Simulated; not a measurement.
What does this script print? It uses an electronic-structure code through its Python package.

The script, `gaas.py`:
```python
"""Stop the SCF of GaAs from a callback once the residual is small."""

import dft as az


def main() -> None:
    structure = (
        az.Lattice.of((3.99359044, 0.0, 0.0), (-1.99679522, 3.45855078, 0.0), (0.0, 0.0, 6.58610919))
        .atom("Ga", (1 / 3, 2 / 3, 0.9999841))
        .atom("Ga", (2 / 3, 1 / 3, 0.4999841))
        .atom("As", (1 / 3, 2 / 3, 0.3740159))
        .atom("As", (2 / 3, 1 / 3, 0.8740159))
    )

    calculation = (
        structure.calculation()
        .scf(tolerance=1e-07)
        .basis(39 * az.Ry, xc_grid=1)
        .occupations("Fermi-Dirac", width=0.01)
        .kpoints(mesh=(5, 5, 3))
        .functional("revpbe", dispersion="d4")
    )

    token = az.CancelToken()


    def watch(event):
        if event["event"] == "scf_iter":
            row = event["data"]
            print(f"iteration {row['iter']:2d}  Harris-Foulkes {row['harris_foulkes_ev']:.5f} eV  residual {row['dr2_ev']:.2e} eV")
            if row["dr2_ev"] < 1e-4:
                token.cancel()


    try:
        calculation.session().plan().execute(on_event=watch, cancel=token)
        print("finished before the stop was seen")
    except az.CancelledError:
        print("stopped by the token")


if __name__ == "__main__":
    main()
```

```console
$ python gaas.py
iteration  1  Harris-Foulkes -17298.61850 eV  residual 2.83e-03 eV
iteration  2  Harris-Foulkes -17298.61723 eV  residual 5.37e-04 eV
iteration  3  Harris-Foulkes -17298.61718 eV  residual 2.32e-04 eV
iteration  4  Harris-Foulkes -17298.61730 eV  residual 5.12e-05 eV
stopped by the token
```

Caveats:
- These settings explore the input space; cutoff and mesh may be short of convergence.
- Dispersion corrections can be off by several per cent in the lattices of metals, and by several GPa in the pressure at a fixed cell.
- The structure comes from a database of computed cells and needn't be a stable or known phase.
- Wall time of the script: 4.9 s on 1 thread of Arm Neoverse N1, with other jobs on the host, peak memory 0.36 GiB.
